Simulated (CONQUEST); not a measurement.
HfN in CONQUEST: convergence with k mesh

The system is HfN.

```xyz
4
Lattice="3.1905 0.0000 0.0000 0.0000 3.1905 0.0000 0.0000 0.0000 4.5120" Properties=species:S:1:pos:R:3 pbc="T T T"
Hf    1.5174    1.7046    2.3571
Hf    3.1126    0.1094    0.1011
N     0.0734    3.1389    2.2711
N     1.6686    1.5436    0.0151
```

The cell isn't the ideal one: atoms moved at random.

```yaml
Program: CONQUEST 1.3
Task: convergence study
Functional: PBE
Potentials_or_basis: PseudoDojo NC PBE, SZP, grid cutoff 150 Ha
k_mesh: 1 × 1 × 1
Occupations: fermi-dirac, width 0.05 eV
Spin: no spin polarisation
```

These are the settings of the first run; the series varies k mesh, with any setting tied to it.

Hardware: 1 thread of AMD EPYC 9B45 (Zen 5), with other jobs on the host.

Problem. The values tried are 1 × 1 × 1, 2 × 2 × 2, 3 × 3 × 2, 4 × 4 × 3, 5 × 5 × 4, 6 × 6 × 4, 7 × 7 × 5, 8 × 8 × 6, 10 × 10 × 7, 12 × 12 × 9, loosest first. From which on does the gap on the mesh stay within 0.01 eV of the tightest run that finished?

Solution. From 2 × 2 × 2 on.

```tsv
k mesh	energy less the tightest run, at zero smearing (meV/atom)	pressure (GPa)	largest force (eV/Å)	gap on the mesh (eV)	SCF cycles	CPU time (s)	peak memory (GiB)
1 × 1 × 1	4409.42	74.95	14.227	0.610	10	20	0.65
2 × 2 × 2	62.70	18.76	4.503	0.000	7	19	0.65
3 × 3 × 2	103.07	19.72	3.643	0.000	7	20	0.65
4 × 4 × 3	43.64	18.98	2.885	0.000	8	24	0.65
5 × 5 × 4	-19.07	17.98	3.002	0.000	8	27	0.65
6 × 6 × 4	-7.80	18.18	2.944	0.000	7	31	0.65
7 × 7 × 5	4.40	18.37	3.134	0.000	7	33	0.65
8 × 8 × 6	0.97	18.32	2.956	0.000	8	54	0.65
10 × 10 × 7	0.21	18.32	3.062	0.000	7	69	0.65
12 × 12 × 9	0.00	18.32	3.041	0.000	7	110	0.65
```

Against the tightest run, the energy stays within 1 meV/atom from 8 × 8 × 6 on; the pressure stays within 0.1 GPa from 7 × 7 × 5 on. Not settled before the last step: the largest force (to 0.005 eV/Å). Meshes of other sizes hit other points, so gaps and Fermi surfaces needn't settle smoothly. The tightest run that finished is the yardstick and may itself not be fully converged.

Caveat, for the tightest run too: the atomic basis is small; the basis of atomic orbitals isn't converged, which shifts pressures, moduli and gaps. The run has no spin-orbit coupling, so splittings on Hf are missing.
